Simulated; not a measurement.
**Li₃Sb, explained**

Level of theory: DFT, PBEsol, scalar-relativistic, no spin polarisation; plane waves to 420 eV with PAW datasets, Γ-centred 8×8×8 mesh, 0.05 eV Gaussian smearing; PAW files: the program's generated set soft_2.

The chain of runs began from a cell as deposited in COD, expanded in volume.

The relaxed structure (symmetry read at 0.01 Å). The structure is cubic, space group Fm-3m (No. 225). Conventional cell: a = 6.488 Å, b = 6.488 Å, c = 6.488 Å, α = 90.00°, β = 90.00°, γ = 90.00°. Li (site symmetry m-3m) is surrounded by 8 Li at 2.81 Å. Around Li (site symmetry -43m) lie 4 Li at 2.81 Å and 4 Sb at 2.81 Å. Around Sb (site symmetry m-3m) lie 8 Li at 2.81 Å. (Neighbours are counted to 15 % beyond the shortest distance.)

Results at this level of theory:

```
Volume                                                : 17.07 Å³/atom
Band gap                                              : 0.72 eV
Smallest direct gap                                   : 2.43 eV
Formation energy from the elements (0 K, uncorrected) : -0.66 eV/atom
Bulk modulus (Birch–Murnaghan)                        : 34 GPa
Pressure derivative B0′                               : 3.8
Shear modulus (Hill)                                  : 28 GPa
Young's modulus                                       : 65 GPa
Poisson's ratio                                       : 0.18
Elastically stable                                    : yes
```

Question: Should it be a metal or an insulator?

Answer: Formal charges Li⁺, Sb³⁻ balance and leave closed shells on every ion, so a band insulator is expected, and the gap is 0.72 eV.

It is indirect: 0.72 eV, against 2.43 eV for the smallest direct gap. Within 0.6 eV of the edges the projected states are 97 % Sb 5p at the top of the valence band and 87 % Li 2s at the bottom of the conduction band. The lowest excitation takes an electron from Sb back to Li, as in polar semiconductors.

Question: How stiff is it, in energy terms?

Answer: B0·V0 = 33.8 GPa × 17.07 Å³ = 3.60 eV/atom sets the scale: near the minimum ΔE ≈ ½ B0 V0 x², with x = V/V0 − 1, and a pressure of 0.3 GPa squeezes the volume by about 1 %. At the ends of the curve: x = −4.0 % predicts 2.8 meV/atom and the run gives 3.0; x = +4.0 % predicts 2.9 meV/atom and the run gives 2.8. The lopsidedness is anharmonic: atoms resist being pushed together more than being pulled apart.

Question: Which Debye temperature follows from the elastic moduli?

Answer: K = 34 GPa and G = 28 GPa (Hill). With a density of 3.467 g/cm³ (mean mass 35.6 u, 17.07 Å³/atom), K = 33.7 and G = 27.70 GPa from the unrounded constants, v_l = √((K + 4G/3)/ρ) = 4510 m/s and v_t = √(G/ρ) = 2830 m/s. The mean [(1/v_l³ + 2/v_t³)/3]^(−1/3) is 3110 m/s, and θ_D = (ħ/k_B)(6π²/V)^(1/3) v_m ≈ 360 K, with V the volume an atom.

Semilocal functionals underestimate band gaps, commonly by a third or more. Spin–orbit coupling, which matters for such heavy elements, is left out.

Wall time of the runs with 4 atoms in the input, where recorded: PBEsol single point (5 runs), 1.1 to 5.1 s each; PBEsol elastic-constant run, 25 s. They ran on 4 threads (processor not recorded). The times give a sense of scale, and aren't a controlled comparison. The program was a development build.
